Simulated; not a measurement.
TiAu:

```xyz
2
Lattice="3.2540 0.0000 0.0000 0.0000 3.2540 0.0000 0.0000 0.0000 3.2540" Properties=species:S:1:pos:R:3 pbc="T T T"
Au    0.0000    0.0000    0.0000
Ti    1.6270    1.6270    1.6270
```

Measurements of this composition are mostly on another form, of space group No. 51.

Base run:

```yaml
Program: an electronic-structure code
Functional: PBEsol
Potentials_or_basis: all-electron LAPW, scalar-relativistic
Cutoff: 244 eV
Density_cutoff: 978 eV
Basis_error_allowed: 0.001 eV/atom
k_mesh: 6 × 6 × 6
Occupations: fermi-dirac, width 0.05 eV
Spin: no spin polarisation
```

Its results: pressure -4.8 GPa.

Q: The run is repeated on the same cell with these changes: potentials or basis from all-electron LAPW, scalar-relativistic to all-electron LAPW, relativistic spinors; spin from no spin polarisation to spin-orbit coupling, no magnetisation. What comes out?

A: Pressure -5.7 GPa.

Caveats: the k mesh is thin for a metal, which can move the energy by tens of meV per atom.

Not every run made on this cell is shown here.

Wall times with 2 atoms in the input: PBEsol band structure, 9.3 s; PBEsol band structure with spin-orbit coupling, 83 s. They ran on one thread of AMD EPYC 7R43 (Zen 3). Each time covers all that its run computed. The hosts were shared, so the times are rough. The program was a development build.
